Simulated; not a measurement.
A crystal relaxed with r2SCAN in a PAW code has space group I-42d (No. 122) and a = 5.673 Å, c = 11.201 Å.

```json
{"atom": "Zn", "site": "4a", "x": "0.0000", "y": "0.0000", "z": "0.0000"}
{"atom": "Ge", "site": "4b", "x": "0.5000", "y": "0.5000", "z": "0.0000"}
{"atom": "Xx", "site": "8d", "x": "0.2500", "y": "0.2490", "z": "0.3750"}
```

With r2SCAN the gap is 0.60 eV and direct, at Γ. HSE06 gives a direct gap of 1.04 eV at Γ. Meshes: r2SCAN 6×6×6, HSE06 4×4×4.

**Question.** Which element is Xx?
A. As
B. N
C. Bi
D. P

**Answer.** A. Xx is As: ZnGeAs2 (I-42d) from a database of computed structures. Zn is surrounded by 4 As at 2.45 Å; Ge is surrounded by 4 As at 2.44 Å; As is surrounded by 2 Ge at 2.44 Å and 2 Zn at 2.45 Å.

No spin polarisation and no zero-point or thermal motion.

The runs are scalar-relativistic, without spin-orbit coupling.

Time and hardware: 7 timed runs behind this (inputs of 8 atoms) needed 17 s to 3.2 min of wall time each (median 50 s), on 2 threads of AMD EPYC 7R13 (Zen 3), plus one NVIDIA H100 GPU for 2 of the runs. The hosts were shared, so the times are rough. The program was a development build.
